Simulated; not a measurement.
**Charge transition levels of the Cl on the S site in Li2S, term by term**

Computed with an electronic-structure code, DFT PBEsol, scalar-relativistic, plane waves, PAW. (420 eV cutoff, 2×2×2 k-mesh, shifted by half a step, Gaussian smearing of 0.01 eV, collinear spin in charge 0 alone)

Host crystal, relaxed:

```xyz
3
Lattice="0.0000 2.8274 2.8274 2.8274 0.0000 2.8274 2.8274 2.8274 0.0000" Properties=species:S:1:pos:R:3 pbc="T T T"
Li    4.2412    4.2412    4.2412
Li    1.4137    1.4137    1.4137
S     0.0000    0.0000    0.0000
```

The Cl on the S site was set at (0.000, 0.000, 0.000) of the host cell, in a supercell of 48 sites (723 Å³), relaxed at fixed cell in each charge q. The host's Kohn–Sham gap is 3.20 eV and its static dielectric constant 7.5 (mean). For each charge: the supercell's free energy over the neutral one with q electrons exchanged at the valence band top, F(q) − F(0) + qE_v; the image-charge term; and the term that aligns the potential far from the defect with the host's.

```json
{"q": "+1", "F(q) − F(0) + qE_v (eV)": "-3.564", "image charge (eV)": "0.311", "alignment (eV)": "0.010"}
{"q": "0", "F(q) − F(0) + qE_v (eV)": "0.000", "image charge (eV)": "0.000", "alignment (eV)": "0.000"}
{"q": "-1", "F(q) − F(0) + qE_v (eV)": "3.685", "image charge (eV)": "0.311", "alignment (eV)": "-0.184"}
```

**Question.** Add the terms and find the levels between neighbouring charges, ε(q/q′) = [A(q′) − A(q)]/(q − q′), with and without the two corrections.

**Answer.** A(q): -3.243 eV for +1, 0.000 eV for 0, 3.812 eV for -1.
```json
{"level": "(+1/0)", "corrected (eV over E_v)": "3.24", "uncorrected (eV)": "3.56"}
{"level": "(0/-1)", "corrected (eV over E_v)": "3.81", "uncorrected (eV)": "3.69"}
```

As a check, a point charge in a simple cubic cell of this volume has q²αe²/(2εL) = 0.305 q² eV (e² = 14.40 eV Å, α = 2.837, L = 8.98 Å); the shape of the real cell can change it somewhat. The term grows as q², so it pushes donor levels down and acceptor levels up. The program doubts the alignment for q = +1, -1, so levels beside it are uncertain by about that term.

**Question.** Which of these charges is lowest with the Fermi level at the valence band top, at mid-gap and at the conduction band bottom?

**Answer.** The line A(q) + qE_F that lies lowest gives the charge: +1 at E_F = 0.00 eV, +1 at E_F = 1.60 eV, +1 at E_F = 3.20 eV. (+1/0) and (0/-1) fall outside this Kohn–Sham gap, so the change of charge isn't reached within it; the real gap is usually wider and may hold a localised level, while a level that comes from a carrier in the host's bands only marks the band edge and moves with it. In charge 0, -1 the cell has partly filled levels, from a carrier spread over the host's bands, a defect level that the small cell broadens into a band, or a degenerate defect level that the symmetric start can't split, so the levels beside it are doubtful. In charge 0 the extra carrier may sit in the host's bands, sampled away from their edge; a term of -0.04 eV would put the level beside it at that edge (it also undoes corrections that don't apply to a spread carrier) and isn't included above. In charge -1 the extra carrier may sit in the host's bands, sampled away from their edge; a term of -0.65 eV would put the level beside it at that edge (it also undoes corrections that don't apply to a spread carrier) and isn't included above. Charges beyond those computed could lie lower near the band edges.

**Question.** The neutral defect forms at 1.47 eV with atoms taken from and returned to the elements. What are the formation energies at those three Fermi levels, and what share of sites would hold the defect at 1200 K with E_F at mid-gap, if the host still stood at that temperature?

**Answer.** E_f = E_f(0) + A(q) + qE_F = -1.77, -0.17, 1.43 eV. With E_f this low the dilute formula fails: the defect would form in large numbers and pin the Fermi level, or these chemical potentials lie outside the host's range of stability. Both elements stand at their elemental potentials, a limit that the host or competing compounds often put out of reach. The small cell and the narrow Kohn–Sham gap leave errors of tenths of an eV or more.

Time and hardware: 7 of the runs behind this needed 0.98 to 57 s of wall time each (median 4.5 s), on 1 to 8 threads of Arm Neoverse V1 or Arm Neoverse V2 (where recorded). For example: PBEsol single point, 4.5 s on 4 threads; PBEsol relaxation (3 runs), 13 to 57 s each on 4 threads. Launch command of the longest: `dft run input.yaml --threads 4 --pin off --max-ram 6144MiB --backend cpu --events-out ev --progress --plain --runs-dir out`. The times give a sense of scale, and aren't a controlled comparison. Some machines were shared, and the program was a development build.
